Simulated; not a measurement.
Crystal: InAs.

```
CELL_PARAMETERS angstrom
0.00000 3.01800 3.01800
3.01800 0.00000 3.01800
3.01800 3.01800 0.00000
ATOMIC_POSITIONS crystal
In 0.00000 0.00000 0.00000
As 0.75000 0.75000 0.75000
```

Base run:

| Quantity | Value |
| --- | --- |
| Program | unnamed code |
| Functional | PBEsol |
| Potentials or basis | all-electron LAPW, scalar-relativistic |
| Cutoff | 283 eV (chosen from the basis error) |
| Basis error allowed | 0.001 eV/atom |
| k mesh | 8 × 8 × 8 |
| Occupations | fermi-dirac, width 0.05 eV |
| Spin | no spin polarisation |

Its results: band gap on the k mesh none (metal or under the smearing width); pressure 1.5 GPa.

**Question.** The run is repeated on the same cell with these changes: functional from PBEsol to r2SCAN. What comes out?

**Answer.** Band gap on the k mesh 0.28 eV, direct; pressure 2.3 GPa.

r2SCAN gives the wider gap, since meta-GGAs in the generalised Kohn-Sham scheme recover part of the derivative discontinuity.

Caveats: this crystal is a semiconductor, whose small gap the functional closes, so the metal is an error of the method (some runs); spin-orbit coupling is left out, which moves the levels of the heavy elements (some runs).

Wall time of the runs with 2 atoms in the input: PBEsol single point, 39 s; r2SCAN band structure, 68 s. They ran on one thread of Intel Xeon at 2.5 GHz (Skylake/Cascade Lake). The times give a sense of scale, and aren't a controlled comparison. The hosts were shared, and the program was a development build.
